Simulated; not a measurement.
# NaTiO2 (R-3m): equation of state

How stiff is NaTiO2 in PBEsol, and what volume does it want? The cell is scaled to several volumes.

Everything below comes from runs of the program. Logs are shortened: lines on timing, memory, paths and dates and some standing lists are left out, and cuts for length are marked.

**1. The structure**

Symmetry: R-3m, No. 166, trigonal system. Conventional cell: a = 3.013 Å, b = 3.013 Å, c = 16.197 Å, α = 90.00°, β = 90.00°, γ = 120.00°. Ti (site symmetry -3m) has 6 O at 2.07 Å as nearest neighbours. Na (site symmetry -3m) has 6 O at 2.35 Å as nearest neighbours. O (site symmetry 3m) has 3 Ti at 2.07 Å and 3 Na at 2.35 Å as nearest neighbours.

The cell comes from a database or a generator and needn't be the stable form of this composition.

**2. Equation of state, PBEsol**

Potentials or basis: all-electron LAPW, scalar-relativistic.

This step only gathers the single runs of the series.

What came out:

* Equilibrium volume: 10.36 Å³/atom
* Bulk modulus at fixed shape and positions: 171 GPa
* Pressure derivative of the bulk modulus: 4.4

Energy against volume, from the lowest point:
```csv
volume (Å³/atom),energy (meV/atom)
9.976,8.18
10.188,1.56
10.401,0.00
10.613,3.00
10.825,10.07
11.038,20.79
11.250,34.78
```

Caveat: the cell was scaled at fixed shape and fractional positions, which overstates the stiffness of a crystal with free parameters, most of all of layers and chains.

Cost: the PBEsol equation of state behind this (4 atoms in its input) took 4.7 min on 2 threads of Arm Neoverse V1. The host was shared, so the time is rough. The program was a development build.
